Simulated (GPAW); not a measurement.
## MnPt in GPAW: tuning split over ranks

Crystal: MnPt.

```
Pt Mn
1.0
     2.83000    0.00000    0.00000
     0.00000    2.83000    0.00000
     0.00000    0.00000    3.66000
Pt Mn
1 1
Direct
  0.50000 0.50000 0.50000
  0.00000 0.00000 0.00000
```

* Program: GPAW 26.7.0
* Task: tuning run
* Functional: r2SCAN
* Potentials or basis: GPAW PAW data sets (gpaw-data 1.2.1)
* Cutoff: 600 eV
* Basis: pw
* k mesh: 9 × 9 × 7
* Occupations: fermi-dirac, width 0.05 eV
* Spin: collinear spin, ferromagnetic start
* Starting moments: [0.0, 4.0] μB

These are the settings of the first run; the series varies split over ranks, with any setting tied to it.

Hardware: 8 MPI ranks on Arm Neoverse N1.

| split over ranks | energy less the last converged row (meV/atom) | SCF cycles | wall time (s) |
| --- | --- | --- | --- |
| default | 0.00 | 13 | 44 |
| domain=1 band=1 | 0.00 | 13 | 44 |
| kpt=1 band=1 | 0.00 | 13 | 970 |
| kpt=1 domain=1 | 0.00 | 13 | 70 |
| domain=1 band=2 | 0.00 | 12 | 45 |
| domain=2 band=1 | 0.00 | 13 | 240 |
| domain=4 band=1 | 0.00 | 13 | 470 |
| sl_auto=True | 0.00 | 13 | 44 |
| augment_grids=True | 0.00 | 13 | 44 |
| augment_grids=True sl_auto=True | 0.00 | 13 | 44 |

Fastest here: sl_auto=True (44 s), level within noise with default, domain=1 band=1, domain=1 band=2, augment_grids=True, augment_grids=True sl_auto=True; slowest of those that converged: kpt=1 band=1 (970 s). These are single runs, one after another on one machine, so differences under about a fifth mean little.

 The run has no spin-orbit coupling, so splittings on Pt are missing.
